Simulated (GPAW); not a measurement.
# GaN (F-43m) in GPAW: notebook, part 2 of 2

GPAW 26.7.0. Earlier steps stand in the parts before.

## 3. Relaxation of cell and atoms, PBEsol+D4

The input, run.py:

```python
from ase import Atoms
from ase.calculators.mixing import SumCalculator
from ase.filters import FrechetCellFilter
from ase.io import write
from ase.optimize import BFGS
from dftd4.ase import DFTD4
from gpaw import GPAW, PW, setup_paths

setup_paths.insert(0, '.')

atoms = Atoms(['Ga', 'N'],
              cell=[[0.0, 2.2535006075, 2.2535006075],
                    [2.2535006075, 0.0, 2.2535006075],
                    [2.2535006075, 2.2535006075, 0.0]],
              scaled_positions=[[0.0, 0.0, 0.0],
                                [0.25, 0.25, 0.25]],
              pbc=True)

calc = GPAW(mode=PW(800),
            xc='PBEsol',
            kpts={'size': (10, 10, 10), 'gamma': True},
            occupations={'name': 'fermi-dirac', 'width': 0.05},
            nbands=11,
            convergence={'density': 1e-05, 'forces': 0.0001},
            maxiter=150,
            txt='gpaw.txt')
atoms.calc = SumCalculator([calc, DFTD4(method='pbesol')])
opt = BFGS(FrechetCellFilter(atoms), trajectory='relax.traj', logfile='-')
done = opt.run(fmax=0.02, steps=60)
calc.write('gs.gpw')
write('result.traj', atoms)
print('Converged:', done)
print('Cell:', atoms.cell.cellpar().round(4))
print('Volume:', round(atoms.get_volume(), 4))
print(atoms.get_scaled_positions().round(5))
```

Potentials or basis: PAW data sets generated in the run's folder for this functional, pw.

Started as:

```
gpaw-setup -f PBEsol Ga N
OMP_NUM_THREADS=1 python run.py
```

It converged, with:

```yaml
Free_energy: -13.4802 eV
Relaxed_volume: 11.63 Å³/atom
Relaxed_cell: a = 3.204 Å, b = 3.204 Å, c = 3.204 Å, α = 60.00°, β = 60.00°, γ = 60.00°
Space_group_after_relaxing_to_0.05_Å: F-43m (No. 216)
Energy_gained_by_relaxing: 2.8 meV/atom
Ionic_steps: 3
Pressure_after_relaxing: 0.0 GPa
Band_gap_on_the_k_mesh: 1.69 eV, direct
Dispersion_energy_per_atom: -0.225 eV
```

Step by step:
```tsv
step	energy change (eV)	largest force (eV/Å)	pressure (GPa)	volume (Å³)
1	0.0000	0.0000	3.52	22.89
2	-0.0028	0.0000	2.33	23.01
3	-0.0056	0.0000	0.05	23.26
```

Final structure:
```yaml
crystal:
  lattice:
    - [0.00000, 2.26558, 2.26558]
    - [2.26558, 0.00000, 2.26558]
    - [2.26558, 2.26558, 0.00000]
  atoms:
    - { symbol: Ga, position: [0.00000, 0.00000, 0.00000] }
    - { symbol: N, position: [0.25000, 0.25000, 0.25000] }
```

Levels at points of the mesh, in eV from the valence-band top:
| k point | band 1 | band 2 | band 3 | band 4 | band 5 | band 6 | band 7 |
| --- | --- | --- | --- | --- | --- | --- | --- |
| (0.00, 0.00, 0.00) | -15.71 | 0.00 | 0.00 | 0.00 | 1.69 | 10.20 | 10.20 |
| (0.50, 0.00, 0.00) | -13.46 | -6.95 | -0.94 | -0.94 | 4.56 | 8.65 | 10.23 |
| (0.50, 0.50, 0.00) | -12.72 | -6.16 | -2.62 | -2.62 | 3.26 | 6.56 | 11.54 |
| (0.50, 0.50, 0.50) | -13.46 | -6.95 | -0.94 | -0.94 | 4.56 | 8.65 | 10.23 |

Caveat: the data sets keep Ga 3d, Li 1s and Be 1s frozen, and some such compounds lay over 1.5 % in volume off other programs; the real-space grid changes only in steps as the cell moves. Expect the measured gap to be larger: semilocal functionals such as PBEsol lack the derivative discontinuity.

## 4. Single point, PBE

The input, run.py:

```python
from ase import Atoms
from ase.dft.bandgap import bandgap
from ase.io import write
from ase.units import GPa
from gpaw import GPAW, PW

atoms = Atoms(['Ga', 'N'],
              cell=[[0.0, 2.2535006075, 2.2535006075],
                    [2.2535006075, 0.0, 2.2535006075],
                    [2.2535006075, 2.2535006075, 0.0]],
              scaled_positions=[[0.0, 0.0, 0.0],
                                [0.25, 0.25, 0.25]],
              pbc=True)

calc = GPAW(mode=PW(600),
            xc='PBE',
            kpts={'size': (8, 8, 8), 'gamma': True},
            occupations={'name': 'fermi-dirac', 'width': 0.05},
            nbands=11,
            maxiter=120,
            txt='gpaw.txt')
atoms.calc = calc
energy = atoms.get_potential_energy()
forces = atoms.get_forces()
stress = atoms.get_stress()
calc.write('gs.gpw')
write('result.traj', atoms)
print(f'Energy: {energy:.6f} eV')
print('Forces (eV/A):')
print(forces.round(4))
print('Stress (GPa):', (stress / GPa).round(3))
print('Fermi level:', round(calc.get_fermi_level(), 4), 'eV')
print(f'Gap: {bandgap(calc)[0]:.4f} eV, direct: {bandgap(calc, direct=True)[0]:.4f} eV')
```

Potentials or basis: GPAW PAW data sets (gpaw-data 1.2.1), pw.

Started as:

```
OMP_NUM_THREADS=1 python run.py
```

gpaw.txt:

```text
__  _  _
 | _ |_)|_||  |
 |__||  | ||/\| - 26.7.0

Input parameters:
  mode=PW(ecut=600.0),
  kpts=MonkhorstPack(size=(8, 8, 8), gamma=True),
  maxiter=120,
  nbands=11,
  occupations=Occupations(name='fermi-dirac', width=0.05),
  xc=XC(name='PBE')

Diagonalizing LCAO Hamiltonian
Converting LCAO to pw mode

           N
       Ga

Atoms  # Å, Bohr magnetons
|   | symbol |        x |        y |        z |    initial magnetic moments |
|---|--------|----------|----------|----------|-----------------------------|
| 0 |     Ga | 0.000000 | 0.000000 | 0.000000 | ( 0.0000,  0.0000,  0.0000) |
| 1 |      N | 1.126750 | 1.126750 | 1.126750 | ( 0.0000,  0.0000,  0.0000) |

Unit cell  # Å
| periodic |        x |        y |        z |  lengths |    angles |
|----------|----------|----------|----------|----------|-----------|
|      yes | 0.000000 | 2.253501 | 2.253501 | 3.186931 | 60.000000 |
|      yes | 2.253501 | 0.000000 | 2.253501 | 3.186931 | 60.000000 |
|      yes | 2.253501 | 2.253501 | 0.000000 | 3.186931 | 60.000000 |

Number of symmetries: 24
Symmetry operations  # r_c * U_cc + t_c -> r_c
|    | kind |            matrix            |
|----|------|------------------------------|
|  0 |  E   |  1, 0, 0,  0, 1, 0,  0, 0, 1 |
|  1 |  σ   |  1, 0, 0,  0, 0, 1,  0, 1, 0 |
|  2 |  σ   |  1, 0,-1,  0, 1,-1,  0, 0,-1 |
|  3 |  C3  |  1, 0,-1,  0, 0,-1,  0, 1,-1 |
|  4 |  C3  |  1,-1, 0,  0,-1, 1,  0,-1, 0 |
|  5 |  σ   |  1,-1, 0,  0,-1, 0,  0,-1, 1 |
|  6 |  σ   |  0, 1, 0,  1, 0, 0,  0, 0, 1 |
|  7 |  C3  |  0, 1, 0,  0, 0, 1,  1, 0, 0 |
|  8 |  C2  |  0, 1,-1,  1, 0,-1,  0, 0,-1 |
|  9 |  S4  |  0, 1,-1,  0, 0,-1,  1, 0,-1 |
| 10 |  C3  |  0, 0, 1,  1, 0, 0,  0, 1, 0 |
| 11 |  σ   |  0, 0, 1,  0, 1, 0,  1, 0, 0 |
| 12 |  S4  |  0, 0,-1,  1, 0,-1,  0, 1,-1 |
| 13 |  C3  |  0, 0,-1,  0, 1,-1,  1, 0,-1 |
| 14 |  S4  |  0,-1, 1,  1,-1, 0,  0,-1, 0 |
| 15 |  C2  |  0,-1, 1,  0,-1, 0,  1,-1, 0 |
| 16 |  C3  |  0,-1, 0,  1,-1, 0,  0,-1, 1 |
| 17 |  S4  |  0,-1, 0,  0,-1, 1,  1,-1, 0 |
| 18 |  S4  | -1, 1, 0, -1, 0, 1, -1, 0, 0 |
| 19 |  C3  | -1, 1, 0, -1, 0, 0, -1, 0, 1 |
| 20 |  C3  | -1, 0, 1, -1, 1, 0, -1, 0, 0 |
| 21 |  S4  | -1, 0, 1, -1, 0, 0, -1, 1, 0 |
| 22 |  σ   | -1, 0, 0, -1, 1, 0, -1, 0, 1 |
| 23 |  C2  | -1, 0, 0, -1, 0, 1, -1, 1, 0 |

BZ-sampling:
  Number of BZ points: 512
  Number of IBZ points: 29

  Monkhorst-Pack size: [8, 8, 8]
  Monkhorst-Pack shift: [0.0625, 0.0625, 0.0625]

K-points  # in reciprocal-cell coordinates
|     |                                coordinates |     weight |
[... 69 lines left out ...]
      type: gauss
      rc: 0.18  # [Å]
      lmax: 2
    cutoffs:
      filter: 1.11  # [Å]
      core: 0.96  # [Å]
    projectors
    | kind |    occ | energy [eV] | rcut [Å] |
    |------|--------|-------------|----------|
    |   2s |  2.000 |     -18.583 |    0.603 |
    |   2p |  3.000 |      -7.089 |    0.529 |
    |    s |        |       8.629 |    0.603 |
    |    p |        |      20.123 |    0.529 |
    |    d |        |       0.000 |    0.577 |

    Using partial waves for N as LCAO basis

Reference energy: -54366.393033  # eV

eigensolver:
  PPCG
  Converge bands: occupied
  niter=2

density mixing:
  MSR1-Mixer
  Pratt-step length: 0.05
  Maximum mixing coefficient: 0.75
  Old densities: 10
  SVD Regularization: 0.005
  Good broyden scale: 1.0
  Trust region scale: 1.0
  Backstep threshold: 4.0
  History deletion threshold: 6.0
  Fourier metric: weight=20.0, sigma=0.015

occupation numbers:
  Fermi-Dirac:
    width: 0.0500  # eV

poisson solver:
  ecut: 4800.0  # eV

xc functional:
  name: PBE with 2 nearest neighbor stencil

convergence criteria:
- Maximum [total energy] change in last 3 cyles: 0.0005 eV / valence electron
- Maximum integral of absolute [dens]ity change: 0.0001 electrons / valence electron
- Maximum integral of absolute [eigenst]ate change: 4e-08 eV^2 / valence electron
maximum number of iterations: 120

SCF iterations
|iter     | |      energy | eigst |  dens |
|---------|-|-------------|-------|-------|
|iter:   1| |  -13.683373 | -0.32 |       |
|iter:   2| |  -13.206661 | -2.06 | -0.57 |
|iter:   3| |  -11.920659 | -0.70 | -0.62 |
|iter:   4| |  -11.919030 | -3.24 | -1.30 |
|iter:   5| |  -11.919787c| -3.52 | -1.57 |
|iter:   6| |  -11.919814c| -5.55 | -2.84 |
|iter:   7| |  -11.919827c| -6.23 | -3.17 |
|iter:   8| |  -11.919827c| -8.37c| -4.37c|

Converged in 8 steps
Energy contributions relative to reference atoms: (reference = -54366.393033)

Energy contributions:
  Kinetic:          33.000006
  Coulomb:         -28.728974
  Zero:              0.055508
  External:          0.000000
  Xc:              -16.246368
  Entropy:          -0.000000
  Spinorbit:         0.000000
  ----------------------------
  Free energy:     -11.919827
  Extrapolated:    -11.919827

dipole moment: (-12.570911, -12.570911, -12.570911)  # |e|*Ang

Fermi level: 7.332
Eigenvalues  # (at kpt = [0.000, 0.000, 0.000])
| band index |      eig [eV] | occ [0-2] |
|------------|---------------|-----------|
|          0 |        -9.481 |     2.000 |
|          1 |         6.408 |     2.000 |
|          2 |         6.408 |     2.000 |
|          3 |         6.408 |     2.000 |
|          4 |         8.212 |     0.000 |
|          5 |        16.801 |     0.000 |
|          6 |        16.801 |     0.000 |
|          7 |        16.801 |     0.000 |
|          8 |        24.093 |     0.000 |
|          9 |        24.823 |     0.000 |
|         10 |        24.826 |     0.000 |

Gap: 1.804 eV
Transition (v -> c):
  (s=0, k=0, n=3, [0.00, 0.00, 0.00]) -> (s=0, k=0, n=4, [0.00, 0.00, 0.00])
No difference between direct/indirect transitions

Forces  # eV/Ang
|       x |       y |        z |
|---------|---------|----------|
| 0.00000 | 0.00000 | -0.00000 |  # Ga   0
| 0.00000 | 0.00000 |  0.00000 |  # N    1

Stress tensor  # eV/Ang^3
|         x |         y |         z |
|-----------|-----------|-----------|
| -0.043923 | -0.000000 | -0.000000 |
| -0.000000 | -0.043923 |  0.000000 |
| -0.000000 |  0.000000 | -0.043923 |

# Writing to gs.gpw (mode='')
```

stdout:

```text
Energy: -11.919827 eV
Forces (eV/A):
[[ 0.  0. -0.]
 [ 0.  0.  0.]]
Stress (GPa): [-7.037 -7.037 -7.037  0.    -0.    -0.   ]
Fermi level: 7.3319 eV
Gap: 1.8037 eV, direct: 1.8037 eV
```

Results:

| Quantity | Value |
| --- | --- |
| Free energy | -11.9198 eV |
| Pressure | 7.0 GPa |
| Band gap on the k mesh | 1.80 eV, direct |

Caveat: the cutoff is short for stress and forces, so pressures can be off by a GPa or more; the data sets keep Ga 3d, Li 1s and Be 1s frozen, and some such compounds lay over 1.5 % in volume off other programs.

## 5. The runs side by side

| task | level | potentials or basis | cell | k mesh | cutoff (eV) | maxiter | optimizer | fmax | max steps | convergence | gap on the mesh (eV) | pressure (GPa) | relaxed volume (Å³/atom) |
| --- | --- | --- | --- | --- | --- | --- | --- | --- | --- | --- | --- | --- | --- |
| relaxation of cell and atoms | PBEsol+D3(BJ)+ATM | PAW data sets generated in the run's folder for this functional, pw | relaxed | 10 × 10 × 10 | 800 | 150 | BFGS | 0.02 eV/Å | 60 | density=1e-05 forces=0.0001 | 1.67 | 0.1 | 11.66 |
| relaxation of cell and atoms | PBEsol+D4 | PAW data sets generated in the run's folder for this functional, pw | relaxed | 10 × 10 × 10 | 800 | 150 | BFGS | 0.02 eV/Å | 60 | density=1e-05 forces=0.0001 | 1.69 | 0.0 | 11.63 |
| single point | PBE | GPAW PAW data sets (gpaw-data 1.2.1), pw | as given | 8 × 8 × 8 | 600 | 120 | - | - | - | default | 1.80 | 7.0 | - |

Alike in all rows: no spin polarisation; smearing fermi-dirac 0.05 eV.

Caveats: the data sets keep Ga 3d, Li 1s and Be 1s frozen, and some such compounds lay over 1.5 % in volume off other programs; the real-space grid changes only in steps as the cell moves (some runs); the cutoff is short for stress and forces, so pressures can be off by a GPa or more (some runs).

Absolute energies hang on the potentials; compare differences alone.

## 6. Comparison with measurements

Step 4. Against the measured gap of GaN, 3.299 eV (direct; 0 K; a printed reference work, textbook), the calculated 1.80 eV is off by -1.50 eV. Spin-orbit coupling on Ga is left out. The value is that of PBE, without temperature or zero-point motion. Semilocal functionals fall short of measured gaps as a rule. The cell is a database's relaxed one, not the measured one, which moves gaps too.
